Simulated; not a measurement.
# YBe₁₃ — XPS core lines

Cell: a Materials Project structure (computed, not necessarily an observed phase), taken as it stands; a hole's nearest image is 7.2 Å away.

Space group Fm-3c (No. 226); a = 10.2091 Å.

| site | Wyckoff | site symmetry | x | y | z |
| --- | --- | --- | --- | --- | --- |
| Y1 | 8a | 432 | 0.2500 | 0.7500 | 0.7500 |
| Be3 | 8b | m-3. | 0.5000 | 0.0000 | 0.0000 |
| Be5 | 96i | m.. | 0.8864 | 0.5000 | 0.1762 |

One atom of each set is listed; the run and its k-mesh use a cell of 28 atoms with edges of 7.22, 7.22, 7.22 Å.

Method: Kohn–Sham DFT, PBE, plane waves and PAW, scalar-relativistic, 420 eV cutoff, Γ-centred 5×5×5 k-points, Fermi–Dirac smearing 0.05 eV.

Each value is a total-energy difference between the cell with one core hole and the ground state (ΔSCF), counted from the Fermi energy. The valence electrons get no spin in the cell with the hole, so they can't polarise against the unpaired core electron; that puts absolute values high, by some tenths of an eV and in some cases by about 1 eV.

Q: What binding energies does the calculation give for Y 3d?

A: 

```csv
line,atom,first shell,E_B (eV),j = l + ½ / j = l − ½ (eV)
Y 3d,1,24 Be at 3.00 Å,154.5,153.6 / 155.7
```

For p, d and f shells E_B is the weighted mean of the two lines, whose splitting comes from the free atom's Dirac orbitals.

Absolute PBE values can be off by an eV or more, and the 3d and 4f lines of heavy atoms by several eV. Multiplets, satellites and widths aren't calculated.

The run behind this (28 atoms in its input) took 46 s on one thread of Arm Neoverse V1. The command was `dft run input.yaml --threads 1 --pin off --max-ram 2560MiB --backend cpu --events-out ev --progress --plain --runs-dir out`. The host was shared with other jobs. The program was a development build.
